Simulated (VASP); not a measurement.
# Cs2SnI6 (Fm-3m) in VASP: settings compared, part 2 of 2

VASP 6.6.1. Earlier steps stand in the parts before.

## 3. Relaxation of cell and atoms, PBEsol

This run uses another cell than the first one, of 43.08 Å³/atom, 0.987 times its volume.

INCAR

```
PREC = Accurate
ENCUT = 600
EDIFF = 1E-7
ISMEAR = 0
SIGMA = 0.03
LREAL = F
LASPH = T
NELM = 80
ALGO = Normal
ISIF = 3
LWAVE = F
LCHARG = F
GGA = PS
IBRION = 2
NSW = 90
EDIFFG = -0.005
KPAR = 2
```

KPOINTS

```
Automatic mesh
0
Gamma
  6 6 6
```

POSCAR

```
Cs2SnI6                                 
1.0
    0.0000000000      5.7875973996      5.7875973996
    5.7875973996      0.0000000000      5.7875973996
    5.7875973996      5.7875973996     -0.0000000000
  Cs              Sn              I             
     2     1     6
Direct
     0.2500000000000000    0.2500000000000000    0.2500000000000000
     0.7500000000000000    0.7500000000000000    0.7500000000000000
     0.0000000000000000    0.0000000000000000    0.0000000000000000
     0.7520138496949527    0.2479861503050474    0.2479861503050474
     0.2479861503050474    0.7520138496949527    0.2479861503050474
     0.2479861503050474    0.7520138496949527    0.7520138496949527
     0.7520138496949527    0.2479861503050474    0.7520138496949527
     0.2479861503050474    0.2479861503050474    0.7520138496949527
     0.7520138496949527    0.7520138496949527    0.2479861503050474
```

Potentials or basis: VASP PAW PBE potentials, release 64 (Cs_sv, Sn_d, I).

Run with:

```console
$ cat potpaw_PBE.64/Cs_sv/POTCAR potpaw_PBE.64/Sn_d/POTCAR potpaw_PBE.64/I/POTCAR > POTCAR
$ mpirun -np 2 vasp_std > vasp.out
```

Run time: 13 min. Hardware: 2 MPI ranks of Intel Xeon Platinum 8488C (Sapphire Rapids), shared host; peak memory 0.95 GiB.

The run converged. Its results:

```
Free energy                            : -24.8794 eV
Relaxed volume                         : 42.91 Å³/atom
Relaxed cell                           : a = 8.174 Å, b = 8.174 Å, c = 8.174 Å, α = 60.00°, β = 60.00°, γ = 60.00°
Space group after relaxing (to 0.05 Å) : Fm-3m (No. 225)
Energy gained by relaxing              : 0.0 meV/atom
Ionic steps                            : 5
Pressure after relaxing                : 0.0 GPa
Largest force after relaxing           : 0.003 eV/Å
Band gap on the k mesh                 : none (metal or under the smearing width)
```

Forces in eV/Å, atoms in the order of the input:
```
Cs   0.000  0.000  0.000
Cs   0.000  0.000  0.000
Sn   0.000  0.000  0.000
I    0.003  0.000  0.000
I    0.000  0.003  0.000
I   -0.003  0.000  0.000
I    0.000 -0.003  0.000
I    0.000  0.000  0.003
I    0.000  0.000 -0.003
```

The path:
```
step  energy change (eV)  largest force (eV/Å)  pressure (GPa)  volume (Å³)
   1              0.0000                0.0059           -0.03       387.73
   2             -0.0001                0.0096           -0.01       387.31
   3             -0.0001                0.0138            0.01       386.84
   4             -0.0001                0.0112            0.01       386.68
   5             -0.0002                0.0034            0.01       386.19
```

Final structure:
```
Cs Sn I
1.0
     0.00000    5.77993    5.77993
     5.77993    0.00000    5.77993
     5.77993    5.77993    0.00000
Cs Sn I
2 1 6
Direct
  0.25000 0.25000 0.25000
  0.75000 0.75000 0.75000
  0.00000 0.00000 0.00000
  0.75172 0.24828 0.24828
  0.24828 0.75172 0.24828
  0.24828 0.75172 0.75172
  0.75172 0.24828 0.75172
  0.24828 0.24828 0.75172
  0.75172 0.75172 0.24828
```

Levels at points of the mesh, in eV from the Fermi level:
```
           k point  band 34  band 35  band 36  band 37  band 38  band 39  band 40  band 41
(0.00, 0.00, 0.00)    -0.50    -0.10    -0.02    -0.02    -0.02     3.84     3.84     3.84
(0.50, 0.00, 0.00)    -0.48    -0.45    -0.32    -0.32     0.97     3.27     5.00     5.00
(0.50, 0.50, 0.00)    -0.76    -0.76    -0.65    -0.06     1.36     4.38     4.38     4.55
```

Caveat: the PAW data sets were made with another functional, which shifts forces and pressure a little. The run has no spin-orbit coupling, so splittings on Cs, I are missing.

## 4. Relaxation of cell and atoms, PBE

INCAR

```
  PREC = Accurate
  ENCUT = 600
  EDIFF = 1E-6
  ISMEAR = 0
  SIGMA = 0.03
  LREAL = False
  LASPH = True
  NELM = 80
  ALGO = Normal
  ISIF = 3
  LWAVE = False
  LCHARG = False
  GGA = PE
  IBRION = 2
  NSW = 90
  EDIFFG = -0.01
  KPAR = 2
```

KPOINTS

```
regular mesh
0
Gamma
  6 6 6
```

POSCAR

```
Cs2SnI6
1.0
    0.0000000000      5.8138000000      5.8138000000
    5.8138000000      0.0000000000      5.8138000000
    5.8138000000      5.8138000000      0.0000000000
Cs Sn I
2 1 6
Direct
    0.2500000000      0.2500000000      0.2500000000
    0.7500000000      0.7500000000      0.7500000000
    0.0000000000      0.0000000000      0.0000000000
    0.7546400000      0.2453600000      0.2453600000
    0.2453600000      0.7546400000      0.2453600000
    0.2453600000      0.7546400000      0.7546400000
    0.7546400000      0.2453600000      0.7546400000
    0.2453600000      0.2453600000      0.7546400000
    0.7546400000      0.7546400000      0.2453600000
```

Run with:

```console
$ cat potpaw_PBE.64/Cs_sv/POTCAR potpaw_PBE.64/Sn_d/POTCAR potpaw_PBE.64/I/POTCAR > POTCAR
$ mpirun -np 2 vasp_std > vasp.out
```

Wall time 10 min (2 MPI ranks of Intel Xeon 6975P-C (Granite Rapids), shared host); peak memory 0.94 GiB.

The run converged. Its results:

```yaml
Free_energy: -22.9805 eV
Relaxed_volume: 48.47 Å³/atom
Relaxed_cell: a = 8.513 Å, b = 8.513 Å, c = 8.513 Å, α = 60.00°, β = 60.00°, γ = 60.00°
Space_group_after_relaxing_to_0.05_Å: Fm-3m (No. 225)
Energy_gained_by_relaxing: 17.7 meV/atom
Ionic_steps: 7
Pressure_after_relaxing: 0.0 GPa
Largest_force_after_relaxing: 0.008 eV/Å
Band_gap_on_the_k_mesh: 0.27 eV, direct
```

Forces on the atoms (eV/Å):
```
Cs   0.000  0.000  0.000
Cs   0.000  0.000  0.000
Sn   0.000  0.000  0.000
I    0.008  0.000  0.000
I    0.000  0.008  0.000
I   -0.008  0.000  0.000
I    0.000 -0.008  0.000
I    0.000  0.000  0.008
I    0.000  0.000 -0.008
```

Step by step:
```
step  energy change (eV)  largest force (eV/Å)  pressure (GPa)  volume (Å³)
   1              0.0000                0.2826            1.58       393.02
   2             -0.1311                0.1262            0.12       418.10
   3             -0.1313                0.1401            0.07       419.17
   4             -0.1372                0.1258            0.06       421.04
   5             -0.1507                0.0772            0.03       426.65
   6             -0.1588                0.0246            0.03       438.04
   7             -0.1591                0.0084            0.02       436.19
```

Final structure:
```
Cs Sn I
1.0
     0.00000    6.01934    6.01934
     6.01934    0.00000    6.01934
     6.01934    6.01934    0.00000
Cs Sn I
2 1 6
Cartesian
  3.0097 3.0097 3.0097
  9.0290 9.0290 9.0290
  0.0000 0.0000 0.0000
  2.9093 6.0193 6.0193
  6.0193 2.9093 6.0193
  9.1294 6.0193 6.0193
  6.0193 9.1294 6.0193
  6.0193 6.0193 2.9093
  6.0193 6.0193 9.1294
```

Levels at points of the mesh, in eV from the valence-band top:
```csv
k point,band 35,band 36,band 37,band 38,band 39,band 40
"(0.00, 0.00, 0.00)",0.00,0.00,0.00,0.27,4.03,4.03
"(0.50, 0.00, 0.00)",-0.28,-0.25,-0.25,1.05,3.56,4.93
"(0.50, 0.50, 0.00)",-0.61,-0.60,-0.02,1.30,4.47,4.47
```

Caveat: spin-orbit coupling is left out, which moves the levels of the heavy elements; the volume moved by +11 % from the deposited cell, more than functionals usually miss.

## 5. Relaxation of cell and atoms, PBE

This run uses another cell than the first one, of 48.47 Å³/atom, 1.110 times its volume.

INCAR, as its differences from that of step 4:

```diff
@@ -2,3 +2,3 @@
   ENCUT = 600
-  EDIFF = 1E-6
+  EDIFF = 1E-7
   ISMEAR = 0
@@ -15,3 +15,3 @@
   NSW = 90
-  EDIFFG = -0.01
+  EDIFFG = -0.005
   KPAR = 2
```

KPOINTS is that of step 4.

POSCAR

```
Cs2SnI6                                 
1.0
    0.0000000000      6.0193449071      6.0193449071
    6.0193449071      0.0000000000      6.0193449071
    6.0193449071      6.0193449071      0.0000000000
  Cs              Sn              I             
     2     1     6
Direct
     0.2500000000000000    0.2500000000000000    0.2500000000000000
     0.7500000000000000    0.7500000000000000    0.7500000000000000
     0.0000000000000000    0.0000000000000000    0.0000000000000000
     0.7583348456139805    0.2416651543860195    0.2416651543860195
     0.2416651543860195    0.7583348456139805    0.2416651543860195
     0.2416651543860195    0.7583348456139805    0.7583348456139805
     0.7583348456139805    0.2416651543860195    0.7583348456139805
     0.2416651543860195    0.2416651543860195    0.7583348456139803
     0.7583348456139805    0.7583348456139805    0.2416651543860195
```

Run with:

```console
$ cat potpaw_PBE.64/Cs_sv/POTCAR potpaw_PBE.64/Sn_d/POTCAR potpaw_PBE.64/I/POTCAR > POTCAR
$ mpirun -np 2 vasp_std > vasp.out
```

Wall time 4.2 min (2 MPI ranks of Intel Xeon 6975P-C (Granite Rapids), shared host); peak memory 0.97 GiB.

The run converged. Its results:

| Property | Result |
| --- | --- |
| Free energy | -22.9828 eV |
| Relaxed volume | 48.52 Å³/atom |
| Relaxed cell | a = 8.516 Å, b = 8.516 Å, c = 8.516 Å, α = 60.00°, β = 60.00°, γ = 60.00° |
| Space group after relaxing (to 0.05 Å) | Fm-3m (No. 225) |
| Energy gained by relaxing | 0.0 meV/atom |
| Ionic steps | 2 |
| Pressure after relaxing | 0.0 GPa |
| Band gap on the k mesh | 0.26 eV, direct |

Final structure:
```xyz
9
Lattice="0.0000 6.0217 6.0217 6.0217 0.0000 6.0217 6.0217 6.0217 0.0000" Properties=species:S:1:pos:R:3 pbc="T T T"
Cs    3.0109    3.0109    3.0109
Cs    9.0326    9.0326    9.0326
Sn    6.0217    0.0000    6.0217
I     2.9109    6.0217    6.0217
I     6.0217    2.9109    6.0217
I     9.1325    6.0217    6.0217
I     6.0217    9.1325    6.0217
I     6.0217    6.0217    2.9109
I     6.0217    6.0217    9.1325
```

Levels at points of the mesh, in eV from the valence-band top:
```
           k point  band 35  band 36  band 37  band 38  band 39  band 40
(0.00, 0.00, 0.00)     0.00     0.00     0.00     0.26     4.03     4.03
(0.50, 0.00, 0.00)    -0.28    -0.25    -0.25     1.04     3.56     4.93
(0.50, 0.50, 0.00)    -0.61    -0.60    -0.02     1.30     4.47     4.47
```

Caveat: spin-orbit coupling is left out, which moves the levels of the heavy elements. PBE gaps usually lie below the measured ones, often by a third to a half.
